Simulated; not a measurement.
**Debugging a calculation of Hf₂S**

The input below was meant for crystalline Hf₂S, with PBE, plane waves and PAW. Its settings were carried over from an input for a code that works in rydberg.

```yaml
crystal:
  lattice:
    - [3.3742737662, 0.0, 0.0]
    - [-1.6871368831, 2.9222068008, 0.0]
    - [0.0, 0.0, 11.71740703]
  atoms:
    - { symbol: Hf, position: [0.6666666667, 0.3333333333, 0.89981164] }
    - { symbol: Hf, position: [0.3333333333, 0.6666666667, 0.39981164] }
    - { symbol: Hf, position: [0.6666666667, 0.3333333333, 0.60018836] }
    - { symbol: Hf, position: [0.3333333333, 0.6666666667, 0.10018836] }
    - { symbol: S, position: [0.0, 0.0, 0.75] }
    - { symbol: S, position: [0.0, 0.0, 0.25] }
basis:
  ecutwfc: 40
kpoints:
  mp_grid: { grid: [12, 12, 4] }
hamiltonian:
  xc: pbe
scf:
  occupations: { method: gaussian, width: 0.1 }
  max_iter: 59
output:
  forces: true
  stress: true
  eigenvalues: true
```

Command:

```bash
dft run input.yaml --threads 1 --pin off --max-ram 2560MiB --backend cpu --events-out ev --progress --plain --runs-dir out
```

The program printed:

```text
Error: inconsistent input (basis.ecutwfc, kpoints): the smallest per-k basis holds n_pw = 54 plane waves (k-point 54, counted from 0 among those solved) but the deck needs at least 59 band(s) per channel, and no run solves more bands than the smallest per-k basis has plane waves; raise basis.ecutwfc until the smallest per-k basis, which caps the automatic band count, holds at least 59 plane waves
```

Question: What is the cause?
A. A cutoff meant in rydberg typed as eV
B. An SCF threshold too tight for the iterations allowed
C. Fixed occupations on a metal
D. A Hubbard U on a shell that the atom lacks
E. No empty bands beside a smearing

Answer: A. A bare number is read in eV; 1 Ry is 13.606 eV. The cure is a cutoff in eV, here the recommended one.

The change to the input (which also takes the iteration limit of the reference run):

```diff
 basis:
-  ecutwfc: 40
+  ecutwfc: 420
 scf:
-  max_iter: 59
```

With the mended input the run converges and gives a largest force of 0.086 eV/Å, a pressure of 2.19 GPa.

The mended run took 31 s on 1 thread of Intel(R) Xeon(R) Platinum 8259CL CPU @ 2.50GHz (Skylake/Cascade Lake), with other jobs on the host, peak memory 0.63 GiB.